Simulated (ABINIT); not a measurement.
The system is AlP.

```
P Al
1.0
     0.00000    2.72550    2.72550
     2.72550    0.00000    2.72550
     2.72550    2.72550    0.00000
P Al
1 1
Direct
  0.75000 0.75000 0.75000
  0.00000 0.00000 0.00000
```

| Quantity | Value |
| --- | --- |
| Program | ABINIT 10.8.3 (patched build) |
| Task | single point |
| Functional | PBE |
| Potentials or basis | JTH PAW PBE v2.0 |
| Cutoff | 544 eV |
| k mesh | 8 × 8 × 8 |
| Occupations | fermi-dirac, width 0.05 eV |
| Spin | no spin polarisation |

On this cell: pressure 2.7 GPa; largest force zero by symmetry; band gap on the k mesh 1.57 eV, indirect (least direct gap 3.34 eV).

The same run follows on a disturbed copy (atoms moved at random, drawn with an rms of 0.05 Å):

```xyz
2
Lattice="0.0000 2.7255 2.7255 2.7255 0.0000 2.7255 2.7255 2.7255 0.0000" Properties=species:S:1:pos:R:3 pbc="T T T"
P     4.0325    4.0841    4.1323
Al   -0.0280    0.0065   -0.0133
```

Q: What does the disturbed cell give?

A: The energy moves by +11.2 meV/atom; pressure 2.9 GPa; largest force 0.704 eV/Å; band gap on the k mesh 1.39 eV, indirect (least direct gap 3.17 eV).

Forces in eV/Å, atoms in the order of the input:
```
P    0.312  0.163 -0.609
Al  -0.312 -0.163  0.609
```

Stress tensor (GPa, compression positive):
```
 2.91  2.08 -0.52
 2.08  2.95 -1.05
-0.52 -1.05  2.77
```

A k mesh can miss the band edges.

Of two timed runs behind this (PBE single point; inputs of 2 atoms), the shorter took 9.1 s of wall time and the longer 65 s, on one thread of Arm Neoverse V1. Launch command: `abinit run.abi > log 2>&1`. The hosts were shared with other jobs, which can slow a run.
